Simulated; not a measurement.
# zircon-structured LuAsO4

**What was measured.** A cell as deposited of tetragonal LuAsO4 (space group I4_1/amd), temperature not stated, from the Crystallography Open Database (1973, doi:10.1107/S0567740873002098), has a, c = 6.949, 6.227 Å and 12.53 Å³/atom.

Computed with an electronic-structure code (plane waves, PAW, 500 eV cutoff): r²SCAN, scalar-relativistic, no spin polarisation, Γ-centred 4×4×4 mesh, 0.05 eV Gaussian smearing. The datasets are the program's generated set soft_2.

```
CELL_PARAMETERS angstrom
-3.47871 3.47871 3.11690
3.47871 -3.47871 3.11690
3.47871 3.47871 -3.11690
ATOMIC_POSITIONS crystal
As 0.50000 0.50000 0.00000
As 0.25000 0.75000 0.50000
Lu 0.75000 0.25000 0.50000
Lu 0.00000 0.00000 0.00000
O 0.13961 0.32260 0.81701
O 0.61039 0.92740 0.68299
O 0.24441 0.92740 0.31701
O 0.50559 0.32260 0.18299
O 0.67740 0.86039 0.18299
O 0.07260 0.75559 0.68299
O 0.07260 0.38961 0.31701
O 0.67740 0.49441 0.81701
```

The start was a prototype's sites filled with these elements; the Crystallography Open Database holds the compound in this structure.

The cell above was scaled in volume, and shape and atoms were relaxed at each volume within its symmetry. Energies are counted from the cell above.

Cell and atoms are those of this level's equilibrium.

| V (Å³/atom) | ΔE (meV/atom) | P (GPa) | gap on the mesh (eV) |
| --- | --- | --- | --- |
| 12.07 | 10.2 | 6.8 | 4.91 |
| 12.32 | 2.4 | 3.2 | 4.82 |
| 12.57 | 0.0 | 0.0 | 4.72 |
| 12.82 | ? | ? | ? |
| 13.08 | 8.5 | -5.1 | 4.49 |
| 13.45 | 24.2 | -8.1 | 4.34 |

(1) Fill in the withheld row.

(2) What do the points give for the equilibrium volume, the bulk modulus and its pressure derivative (third-order Birch–Murnaghan)?

Answers:

(1) ΔE (meV/atom): 2.2, P (GPa): -2.8, gap on the mesh (eV): 4.60.

(2) V0 = 12.57 Å³/atom, B0 = 148 GPa, B0′ = 6.0.

B0·V0 = 147.6 GPa × 12.57 Å³ = 11.58 eV/atom sets the scale: near the minimum ΔE ≈ ½ B0 V0 x², with x = V/V0 − 1, and a pressure of 1.5 GPa squeezes the volume by about 1 %. At the ends of the curve: x = −4.0 % predicts 9.3 meV/atom and the run gives 10.2; x = +7.0 % predicts 28.4 meV/atom and the run gives 24.2. Compression costs more and expansion less than the parabola says, since the crystal stiffens as it shrinks; B0′ measures that.

**Against experiment.** r²SCAN gives 6.957, 6.234 Å and 12.57 Å³/atom, +0.4 % in volume (+0.1 % in length) from the database's cell. Agreement this close is partly luck: the calculation is for a static lattice, the crystal has zero-point motion and thermal expansion, roughly 0.7 to 1.7 % in volume at 300 K (room temperature assumed) by Grüneisen's rule, γ·3k_BT/(B0·V0) with γ of 1 to 2.5.

Kohn–Sham gaps of semilocal functionals lie under measured ones, often by a third or more. For elements this heavy, spin–orbit coupling would shift levels and gaps; it isn't included here.

Wall times with 12 atoms in the input, where recorded: r2SCAN fixed-volume relaxation (5 runs), 19 to 27 s each; r2SCAN single point, 24 s. They ran on 4 threads of Intel Xeon Platinum 8488C (Sapphire Rapids). Launch command: `dft run input.yaml --threads 4 --pin off --max-ram 8192MiB --backend cpu --events-out ev --progress --plain --runs-dir out`. Each time covers all that its run computed. The hosts were shared, so the times are rough. The program was a development build.
